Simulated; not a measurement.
## K₂S, space group Cmcm: a phonon calculation by linear response, step by step

Computed with the program's Python interface.

Typed at the interpreter:
```pycon
>>> from pathlib import Path
>>> import dft as az
>>> from ase import Atoms
>>> import numpy as np
>>> atoms = Atoms(
...     ['K', 'K', 'K', 'K', 'S', 'S'],
...     scaled_positions=[
...         (0.343, 0.657, 0.25),
...         (0.657, 0.343, 0.75),
...         (0.0, 0.0, 0.0),
...         (0.0, 0.0, 0.5),
...         (0.659, 0.341, 0.25),
...         (0.341, 0.659, 0.75),
...     ],
...     cell=[
...         (2.54698, -4.3858, 0.0),
...         (2.54698, 4.3858, 0.0),
...         (0.0, 0.0, 6.5294),
...     ],
...     pbc=True,
... )
>>> crystal = az.Crystal.from_ase(atoms)
>>> crystal.resolved().tree()['lattice']
((2.54698, -4.3858, 0.0), (2.54698, 4.3858, 0.0), (0.0, 0.0, 6.5294))
>>> setup = (
...     crystal.calculation()
...     .functional(az.Functional.PBE)
...     .pseudopotentials('paw')
...     .scf(tolerance=1e-09)
...     .occupations('cold', width=10 * az.meV)
...     .kpoints(4, 4, 4)
...     .phonons('dfpt', points=[(0, 0, 0), (0.5, 0.5, 0), (0.5, 0, 0.5)])
... )
>>> done = setup.run(threads=1, runs_dir='runs')
DeckWarning: basis.ecutwfc = 420 eV, auto-derived from the records' recommended cutoffs: set by K (normal level)
>>> ph = done.phonons
>>> for q in ph.qpoints:
...     thz = np.asarray(q.omega_inv_cm) / 33.35641
...     print('q = ({:.2f}, {:.2f}, {:.2f})'.format(*q.q_frac), np.round(thz, 2) + 0.0, 'THz')
...
q = (0.00, 0.00, 0.00) [0.   0.   0.   2.4  3.06 3.08 3.36 3.46 3.58 3.8  3.82 4.42 5.35 5.38
 6.3  6.38 8.65 8.72] THz
q = (0.50, 0.50, 0.00) [-0.73  2.18  2.2   2.36  2.61  3.09  3.54  3.83  3.98  4.36  4.54  4.65
  5.39  5.91  6.45  6.76  8.28  8.67] THz
q = (0.50, 0.00, 0.50) [1.86 1.86 2.21 2.21 3.54 3.54 3.65 3.65 4.21 4.21 4.33 4.33 5.6  5.6
 6.41 6.41 8.54 8.54] THz
```

Reading the output:
- These settings explore the input space; cutoff and mesh may be short of convergence.
- The cell isn't relaxed first, so the values belong to this volume.
- No non-analytic term is added, so at the zone centre the longitudinal optical modes of a polar crystal aren't split off.
- The structure is a deposited one; some such entries were measured under pressure or heat, so a shift against it needn't be the functional's error alone.
- Warnings are shown shortened and without file and line.
- The structure is taken as given; imaginary modes can come from an unrelaxed or unstable start.
- It ran for 14 min on 1 thread of Arm Neoverse N1, on a shared host, peak memory 0.88 GiB.
